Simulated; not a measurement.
Cs2O2 (Immm) from a database structure (r2SCAN geometry), in the program:

Space group Immm (No. 71). a = 4.316 Å, b = 6.456 Å, c = 7.548 Å, α = 90.00°, β = 90.00°, γ = 90.00°
```
atom  site  symmetry       x       y       z
  Cs    4i       mm2  0.0000  0.0000  0.2541
   O    4g       m2m  0.5000  0.1159  0.5000
```

G0W0@r2SCAN with 395 empty bands, a screening cutoff of 140 eV and a 4×4×4 mesh (PAW, contour deformation) gives 3.349 eV over the mesh points, from an r2SCAN gap of 2.283 eV; it sums over 410 bands with 393 plane waves in the screening and a wave cutoff of 500 eV. G0W0 here is at a finite number of bands, screening cutoff and k mesh, not at the basis limit. The values are computed, spin-unpolarised, and not measurements.

Problem. Estimate the gap with frequency model Godby-Needs pole.

Solution. 3.256 eV (-0.093 eV), from a Kohn-Sham gap of 2.283 eV.

Problem. Estimate the gap with starting point LDA.

Solution. 3.251 eV (-0.098 eV), from a Kohn-Sham gap of 1.604 eV.

The runs are scalar-relativistic, without spin-orbit coupling.

Run times: 3 timed runs behind this (inputs of 4 atoms) took 3.5 to 6.9 min of wall time each, on 2 threads of Intel Xeon Platinum 8375C (Ice Lake). The hosts were shared with other jobs. The program was a development build.
